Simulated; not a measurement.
# TiRu: reference runs

Aim: a first look at TiRu with PBE, on the cell as given.

Program: an electronic-structure code. These are calculated values, not measurements. Logs are shortened: lines on timing, memory, paths and dates and some standing lists are left out, and cuts for length are marked.

## Step 1: The cell of the first run

The cell holds a slab with vacuum, 8 atoms: a = 3.067 Å, b = 3.067 Å, c = 25.735 Å, α = 90.00°, β = 90.00°, γ = 90.00°.

## Step 2: Single point, PBE (the (1 0 0) slab of TiRu, cut from the database cell, not relaxed)

input.yaml

```yaml
crystal:
  lattice:
    - [3.067, 0.0, 0.0]
    - [0.0, 3.067, 0.0]
    - [0.0, 0.0, 25.7345]
  atoms:
    - { symbol: Ti, position: [0.5, 0.5, 0.2914375644] }
    - { symbol: Ru, position: [0.0, 0.0, 0.3510268317] }
    - { symbol: Ti, position: [0.5, 0.5, 0.410616099] }
    - { symbol: Ru, position: [0.0, 0.0, 0.4702053663] }
    - { symbol: Ti, position: [0.5, 0.5, 0.5297946337] }
    - { symbol: Ru, position: [0.0, 0.0, 0.589383901] }
    - { symbol: Ti, position: [0.5, 0.5, 0.6489731683] }
    - { symbol: Ru, position: [0.0, 0.0, 0.7085624356] }
hamiltonian:
  xc: pbe
  pseudopotentials: { kind: paw }
kpoints:
  mp_grid: { grid: [9, 9, 1] }
scf:
  occupations: { method: fermi_dirac, width: 0.05 }
output:
  forces: true
  eigenvalues: true
  write_density: true
  write_potential: true
  elf: true
  volumetric_format: npy
efield:
  axis: 3
  dipole_correction: true
  ramp_width: 0.04
```

Potentials or basis: built-in PAW.

Launch:

```bash
dft run input.yaml --threads 4 --pin off --max-ram 11264MiB --backend cpu --events-out ev --progress --plain --runs-dir out
```

The program printed:

```text
Warning: RAYON_NUM_THREADS=4 ignored (pool sized by the plan → 4); use --threads N
Engine: dft, aarch64-unknown-linux-gnu
Pseudopotentials: kind: paw
Pseudopotential: Ti, paw, valence charge 12, recommended cutoff 420 eV (normal), Ti.paw
Pseudopotential: Ru, paw, valence charge 16, recommended cutoff 420 eV (normal), Ru.paw
Functional definition: PBE
  parameter kappa = 0.804
  parameter beta = 0.06672455060314922
  exchange = pbe_x(kappa = kappa, mu = beta*pi^2/3)
  correlation = pbe_c(beta = beta)
Crystal: 8 atoms, lattice volume = 242.071 Å³
Basis set: ecut = 420 eV, 4735 PW (Γ), exchange–correlation on 48×48×360 points (8 copies of the dense FFT grid, shifted against one another)
Bands: 68, of which v1, the nominal top of the filled ones, is band 56 counted from 1 (55 counted from 0)
Symmetry: 8 space group operations
Space group: P4mm (ITA 99), of the structure as read, at distance tolerance 6.2e-5 Å
k-points: 15 of 81
Non-local potential: Ti, projectors of the file, l = 0: 3, l = 1: 2, l = 2: 3, l = 3: 1
Non-local potential: Ru, projectors of the file, l = 0: 3, l = 1: 2, l = 2: 2, l = 3: 1
PAW form: soft (Blöchl's): semilocal exchange-correlation on the pseudo side does not see the compensation charge
PAW one-centre angular grid: Ti, 590 points (default); XC on 64 Gauss nodes
PAW one-centre angular grid: Ru, 590 points (default); XC on 64 Gauss nodes
Initial density: superposition of atomic densities (neutral atoms: chi_scale 0, normalization atom), corrected by the library's trained network
Initial wavefunctions: pseudopotential atomic-orbital guess
Functional: x = pbe(κ = 0.804, μ = 0.2195149727645171), c = pbe(β = 0.06672455060314922)
SCF iter   1: F=—  HF=-33515.757815 eV  |F-HF|=—  |Δ(HF+E_count)|=         —  Δρ=1.38e-2  dr2=7.44e0  ethr=1.77e-3  p=-0.054 e·Å  D=-4.04e-2 V/Å  ΔV_dip=1.04 eV  dr2_dipole=6.83e0  V_vac-E_F(+/−)=4.43/3.39 eV  ⟨swp⟩=8.3  Hψ=4304  notcnv=0
[... 17 lines left out ...]
SCF converged after 13 iterations
Free energy (F): -33515.655230 eV
Harris-Foulkes:  -33515.655230 eV  (|F-HF|=2.58e-8)
Internal energy: -33515.612098 eV  (E = F + TS)
E sigma→0 (E₀):  -33515.633664 eV
Entropy (-TS):   -0.043133 eV (-5.392 meV/atom)
Fermi energy:    7.163435 eV
Dipole field:    D = -0.004625 V/Å  (p = -0.006188 e·Å, saw-weighted, corrected)
Work function:   Φ+ = 4.0611 eV   Φ− = 3.9421 eV
Levels:          The Fermi level and band energies are counted from a zero that moves with the ramp; work functions are not
--- Per-component energies (eV) ---
  E_band       = -2172.921884
  E_kinetic    = 3150.123698
  E_local      = -151025.802942  (includes V_loc(G=0)·N_el)
  E_nonlocal   = 1403.420481
  E_hartree    = 73657.460029
  E_xc         = -1152.190555
  E_vxc        = -1444.555494  (∫ρ·V_xc dr)
  E_paw        = -18033.634766  (= ΣΔE_a)
  E_vpaw       = -1571.101687  (= ΣTr[D̂ρ^β])
  E_aug_tail   = -0.000218  (compensation charges beyond the density's cutoff)
  E_efield     = 0.000014  (sawtooth field / dipole correction)
  E_vefield    = 0.056773  (∫n·V_field dr)
  E_ewald      = 58485.012160
  E_smearing   = -0.043133  (= −TS)
  E_closure    = 0.000000  (closes the sum)
  Σ components = -33515.655230   (vs F -33515.655230, Δ=0.00e0)
--- Forces (eV/Å), atoms counted from 1 ---
  atom   1  Ti    -0.00000000     0.00000000     0.79935097
  atom   2  Ru     0.00000000     0.00000000    -1.05013709
  atom   3  Ti     0.00000000     0.00000000     0.08049581
  atom   4  Ru     0.00000000     0.00000000     0.01570365
  atom   5  Ti     0.00000000     0.00000000     0.16769157
  atom   6  Ru    -0.00000000     0.00000000    -0.29003448
  atom   7  Ti    -0.00000000     0.00000000     2.12017041
  atom   8  Ru    -0.00000000     0.00000000    -1.84312518
  max |Σ_I F_I| component: 1.16e-4 eV/Å
--- Band table (eV; the first three rows and the last of 15) ---
  k-point 0: bands = ["-65.6238", "-65.4451", "-65.3730", "-64.5912", "-50.1930", "-49.9343", "-49.8933", "-49.6468", "-35.6161", "-35.5803", "-35.5803", "-35.4861", "-35.4053", "-35.3881", "-35.3881", "-35.3123", "-35.3123", "-34.7221", "-34.4860", "-34.4860", "-26.5352", "-26.3007", "-26.3007", "-26.2441", "-26.1224", "-26.0779", "-26.0779", "-26.0384", "-26.0384", "-25.8800", "-25.7949", "-25.7949", "0.2947", "1.0545", "2.0786", "2.4049", "2.4876", "2.8118", "2.9745", "3.2323", "3.4092", "3.7100", "4.1091", "4.4453", "5.4423", "5.4423", "5.5715", "5.5715", "5.6949", "5.6949", "5.7907", "6.0752", "6.4203", "6.4600", "6.6752", "6.6752", "7.0873", "7.1377", "7.1924", "7.4480", "8.0173", "8.0240", "8.0240", "8.5948", "8.6123", "8.6123", "8.8067", "9.0144"]
  k-point 1: bands = ["-65.6225", "-65.4438", "-65.3717", "-64.5900", "-50.1906", "-49.9319", "-49.8909", "-49.6444", "-35.6160", "-35.5980", "-35.5782", "-35.4860", "-35.4070", "-35.4029", "-35.3861", "-35.3303", "-35.3103", "-34.7210", "-34.5032", "-34.4843", "-26.5313", "-26.3257", "-26.2991", "-26.2385", "-26.1211", "-26.1025", "-26.0766", "-26.0635", "-26.0372", "-25.8770", "-25.8201", "-25.7936", "0.5410", "1.2709", "2.2321", "2.5480", "2.6428", "2.9292", "3.1163", "3.3089", "3.5111", "3.7671", "4.0815", "4.5772", "5.2435", "5.3735", "5.3834", "5.4738", "5.5856", "5.6145", "5.7516", "6.0274", "6.1276", "6.4168", "6.7496", "6.8024", "7.0679", "7.2172", "7.3786", "7.5412", "8.0696", "8.1511", "8.3776", "8.4703", "8.5723", "8.6368", "8.7775", "8.9751"]
  k-point 2: bands = ["-65.6192", "-65.4404", "-65.3683", "-64.5868", "-50.1845", "-49.9259", "-49.8846", "-49.6382", "-35.6428", "-35.6157", "-35.5731", "-35.4856", "-35.4506", "-35.4007", "-35.3809", "-35.3753", "-35.3052", "-34.7181", "-34.5466", "-34.4800", "-26.5216", "-26.3882", "-26.2949", "-26.2250", "-26.1676", "-26.1302", "-26.1103", "-26.0734", "-26.0339", "-25.8834", "-25.8692", "-25.7905", "1.2182", "1.8224", "2.5009", "2.8702", "3.0916", "3.1244", "3.1798", "3.4488", "3.7041", "4.0003", "4.3767", "4.8465", "5.0030", "5.1739", "5.2758", "5.3634", "5.4271", "5.5051", "5.7503", "5.8470", "5.9682", "6.1040", "6.7474", "6.9090", "6.9346", "7.4863", "7.7814", "7.9960", "8.1181", "8.1749", "8.3814", "8.5001", "8.5545", "8.5829", "8.7112", "8.8880"]
  k-point 14: bands = ["-65.6023", "-65.4235", "-65.3515", "-64.5707", "-50.1520", "-49.8916", "-49.8502", "-49.6040", "-35.7163", "-35.7159", "-35.5918", "-35.5249", "-35.5245", "-35.4615", "-35.4487", "-35.4484", "-35.3761", "-34.6963", "-34.6157", "-34.6156", "-26.4969", "-26.4811", "-26.4808", "-26.2647", "-26.2644", "-26.2241", "-26.2229", "-26.2045", "-26.0935", "-25.9799", "-25.9792", "-25.8496", "2.4692", "2.8100", "2.9379", "3.4937", "3.6470", "3.7419", "3.7876", "3.9432", "3.9477", "4.1203", "4.1653", "4.5771", "4.8064", "5.0940", "5.1216", "5.7164", "5.8046", "5.8234", "6.3044", "6.3715", "6.8722", "7.2132", "7.6981", "7.8471", "7.9496", "8.0397", "8.1120", "8.1857", "8.2545", "8.4189", "8.7057", "8.9380", "9.0264", "9.2062", "9.4376", "9.6426"]
```

rho_z.tsv:

```text
# z_ang	rho[e/angstrom^3]
# format = dft-planar-average/11
# lattice	3.067000000	0.000000000	0.000000000
# lattice	0.000000000	3.067000000	0.000000000
# lattice	0.000000000	0.000000000	25.734500000
# sites	8
# site	22	1.533500000	1.533500000	7.500000001
# site	44	0.000000000	0.000000000	9.033500000
# site	22	1.533500000	1.533500000	10.567000000
# site	44	0.000000000	0.000000000	12.100499999
# site	22	1.533500000	1.533500000	13.634000001
# site	44	0.000000000	0.000000000	15.167500000
# site	22	1.533500000	1.533500000	16.701000000
# site	44	0.000000000	0.000000000	18.234499999
0.000000	1.118951e-6
0.142969	-8.697320e-7
0.285939	1.604091e-6
0.428908	-9.433261e-7
0.571878	2.130117e-6
0.714847	-8.728306e-7
[... 172 lines left out ...]
25.448561	7.208969e-7
25.591531	-5.622467e-7
```

It took 13 s on 4 threads of Arm Neoverse V1, shared host; peak memory 0.77 GiB.

Results:

| Quantity | Value |
| --- | --- |
| Free energy | -33515.6552 eV |
| Largest force | 2.120 eV/Å |
| Band gap on the k mesh | none (metal or under the smearing width) |
| Work function of the upper face | 4.06 eV |
| Work function of the lower face | 3.94 eV |
| Dipole across the slab | -0.006 e·Å |

Forces in eV/Å, atoms in the order of the input:
```
Ti   0.000  0.000  0.799
Ru   0.000  0.000 -1.050
Ti   0.000  0.000  0.080
Ru   0.000  0.000  0.016
Ti   0.000  0.000  0.168
Ru   0.000  0.000 -0.290
Ti   0.000  0.000  2.120
Ru   0.000  0.000 -1.843
```
